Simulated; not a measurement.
Write the native input for the program that does the following.

* Task: single point
* Functional: PBE
* Potentials or basis: built-in PAW
* Cutoff: 420 eV (not typed: the program's choice for these potentials)
* k mesh: 8 × 8 × 4
* Occupations: fermi-dirac, width 0.05 eV
* Spin: collinear spin, ferromagnetic start
* Starting moments: [5.5, 5.5, 0.0, 0.0, 0.0] μB

Crystal: CaMn2P2.

```
CELL_PARAMETERS angstrom
3.79455 0.00000 0.00000
-1.89728 3.28618 0.00000
0.00000 0.00000 6.78174
ATOMIC_POSITIONS crystal
Mn 0.66667 0.33333 0.38335
Mn 0.33333 0.66667 0.61665
Ca 0.00000 0.00000 0.00000
P 0.33333 0.66667 0.28199
P 0.66667 0.33333 0.71801
```

The cell is a database's computed one.

These files were run (other wordings do the same):

input.yaml

```yaml
crystal:
  lattice:
    - [3.7945547274, 0.0, 0.0]
    - [-1.8972773637, 3.28618079, 0.0]
    - [0.0, 0.0, 6.781744]
  atoms:
    - { symbol: Mn, position: [0.6666666667, 0.3333333333, 0.38335], spin: 5.5 }
    - { symbol: Mn, position: [0.3333333333, 0.6666666667, 0.61665], spin: 5.5 }
    - { symbol: Ca, position: [0.0, 0.0, 0.0] }
    - { symbol: P, position: [0.3333333333, 0.6666666667, 0.281995] }
    - { symbol: P, position: [0.6666666667, 0.3333333333, 0.718005] }
hamiltonian:
  xc: pbe
  pseudopotentials: { kind: paw }
magnetization:
  spin_polarized: true
kpoints:
  mp_grid: { grid: [8, 8, 4] }
scf:
  occupations: { method: fermi_dirac, width: 0.05 }
output:
  forces: true
  stress: true
  eigenvalues: true
```

Potentials or basis: built-in PAW.

Command:

```sh
$ dft run input.yaml --threads 2 --pin off --max-ram 5120MiB --backend cpu --events-out ev --progress --plain --runs-dir out
```

Results of the run:

| Quantity | Value |
| --- | --- |
| Pressure | -0.5 GPa |
| Largest force | 0.057 eV/Å |
| Band gap on the k mesh | none (metal or under the smearing width) |
| Net moment | 3.89 μB per cell |
| Absolute moment | 4.41 μB per cell |
| Site moments | Mn +1.87; Ca -0.00; P -0.08 μB |

Caveat: only a ferromagnetic start was run, and an antiferromagnetic order may lie lower in energy.

It took 9.4 s on 2 threads of Arm Neoverse V2, on a shared host, peak memory 0.49 GiB.
